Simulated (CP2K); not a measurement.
The system is NbC (Niobocarbide).

```xyz
2
Lattice="3.1601 0.0000 0.0000 1.5801 2.7368 0.0000 1.5801 0.9123 2.5802" Properties=species:S:1:pos:R:3 pbc="T T T"
Nb    0.0000    0.0000    0.0000
C     3.1601    1.8245    1.2901
```

Base run:

- Program: CP2K 2026.2
- Functional: PW91
- Potentials or basis: POTENTIAL_UZH Nb GTH-PBE-q13, C GTH-PBE-q4; TZVP-MOLOPT-PBE-GTH basis
- Density cutoff: 9184 eV
- k mesh: 10 × 10 × 10
- Occupations: fermi-dirac, width 0.05 eV
- Spin: no spin polarisation

Its results: band gap on the k mesh none (metal or under the smearing width); pressure 6.5 GPa.

Question: After a change of settings the same cell gave: band gap on the k mesh none (metal or under the smearing width); pressure -52.2 GPa. Which change was it?
A. functional from PW91 to revPBE
B. functional from PW91 to HLE16
C. functional from PW91 to LDA
D. functional from PW91 to PBEsol

Answer: B.

Caveats: the potentials were made for another functional, which shifts forces and pressure; the basis of atomic orbitals isn't converged, which shifts pressures, moduli and gaps; the potentials were made for a functional far from this one (some runs); the cell as given lies far from equilibrium (some runs).

Time and hardware: 7 timed runs behind this (inputs of 2 atoms) took 71 s to 2.7 min of wall time each (median 75 s), on one thread of Intel Xeon 6975P-C (Granite Rapids). Of these: LDA single point, 71 s; revPBE single point, 73 s; PBEsol single point, 75 s; HLE16 single point, 81 s. This isn't a like-for-like benchmark. The hosts were shared with other jobs.
